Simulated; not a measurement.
HfZn2: do energies and stresses tell the same story?

Theory: DFT r2SCAN, scalar-relativistic, plane waves, PAW.

Cutoff 500 eV; k points 8×8×8 on the computed 6-atom cell (Γ-centred); Gaussian smearing, width 0.10 eV; no spin polarisation.

Relaxed cell: Fd-3m, a = 7.283 Å, b = 7.283 Å, c = 7.283 Å, α = 90.00°, β = 90.00°, γ = 90.00°, 6 atoms in the primitive cell. Whether it is the stable form of this composition wasn't checked.

Energies at zero smearing and pressures from the stress tensor, at volumes with shape and atoms relaxed:
```json
{"V (Å³/atom)": "15.131", "E − E(first) (meV/atom)": "0.00", "P (GPa)": "8.60"}
{"V (Å³/atom)": "15.614", "E − E(first) (meV/atom)": "-18.83", "P (GPa)": "3.95"}
{"V (Å³/atom)": "16.097", "E − E(first) (meV/atom)": "-24.70", "P (GPa)": "-0.02"}
{"V (Å³/atom)": "16.580", "E − E(first) (meV/atom)": "-19.47", "P (GPa)": "-3.41"}
{"V (Å³/atom)": "17.063", "E − E(first) (meV/atom)": "-4.75", "P (GPa)": "-6.31"}
```

**Question.** Check P = −dE/dV between neighbouring volumes, and get the bulk modulus from the pressures alone.

**Answer.** With 1 eV/Å³ = 160.2 GPa:
```json
{"middle V (Å³/atom)": "15.373", "−ΔE/ΔV (GPa)": "6.249", "mean P (GPa)": "6.278"}
{"middle V (Å³/atom)": "15.856", "−ΔE/ΔV (GPa)": "1.945", "mean P (GPa)": "1.967"}
{"middle V (Å³/atom)": "16.339", "−ΔE/ΔV (GPa)": "-1.735", "mean P (GPa)": "-1.716"}
{"middle V (Å³/atom)": "16.822", "−ΔE/ΔV (GPa)": "-4.882", "mean P (GPa)": "-4.860"}
```

The two differ by 0.03 GPa at most. The mean of two end pressures misses the average over a step by about ΔV² P″/12, up to 0.06 GPa here; with that taken off 0.03 GPa remains. The stress is the derivative of the free energy, not of the energy at zero smearing, and with free energies 0.00 GPa remains. Around V = 16.097 Å³/atom, the two neighbours give B = −V ΔP/ΔV = 16.097 × 7.37 / 0.966 = 122.8 GPa, against B0 = 122.3 GPa from the Birch–Murnaghan fit of the energies.

Spin–orbit coupling is left out, which can shift energies with elements as heavy as these.

Cost: 6 runs of about 3.4 core-minutes in all, on Intel Xeon Platinum 8488C (Sapphire Rapids) (shared hosts).